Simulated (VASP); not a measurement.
The system is WSeS, a slab with vacuum.

```
W Se S
1.0
     3.24783    0.00000    0.00000
    -1.62392    2.81270    0.00000
     0.00000    0.00000   22.77338
W Se S
2 2 2
Direct
  0.33333 0.66667 0.45132
  0.00000 0.00000 0.15055
  0.00000 0.00000 0.37720
  0.00000 0.00000 0.52538
  0.33333 0.66667 0.21810
  0.33333 0.66667 0.08305
```

```yaml
Program: VASP 6.6.1
Task: single point
Functional: PBE
Potentials_or_basis: VASP PAW PBE potentials, release 64 (W_sv, Se, S)
Cutoff: 520 eV
k_mesh: 9 × 9 × 2
Occupations: fermi-dirac, width 0.05 eV
Spin: no spin polarisation
```

On this cell: largest force 0.385 eV/Å; band gap on the k mesh 0.81 eV, direct.

The same run follows on a disturbed copy (atoms moved at random, drawn with an rms of 0.05 Å):

```xyz
6
Lattice="3.2478 0.0000 0.0000 -1.6239 2.8127 0.0000 0.0000 0.0000 22.7734" Properties=species:S:1:pos:R:3 pbc="T T T"
W     0.0074    1.8700   10.2606
W     0.0207   -0.0011    3.5033
Se   -0.0244   -0.0516    8.6315
Se   -0.0253    0.0041   11.9392
S    -0.0111    1.9440    4.9197
S    -0.0177    1.8330    1.8997
```

Q: What does the disturbed cell give?

A: The energy moves by +50.1 meV/atom; largest force 3.224 eV/Å; band gap on the k mesh 0.65 eV, indirect (least direct gap 0.67 eV).

Forces on the atoms (eV/Å):
```
W   -0.685 -0.413  0.851
W   -0.772  0.507 -3.089
Se   0.372  0.479 -1.453
Se   0.313 -0.064  0.628
S    0.469 -0.845  2.536
S    0.303  0.335  0.527
```

Caveats: spin-orbit coupling is left out, which moves the levels of the heavy elements.

A k mesh can miss the band edges.

Of two timed runs behind this (PBE single point; inputs of 6 atoms), the shorter needed 8.5 min of wall time and the longer 31 min, on one MPI rank of AMD EPYC 7571. Launch command: `mpirun -np 1 vasp_std > vasp.out`. The hosts were shared with other jobs.
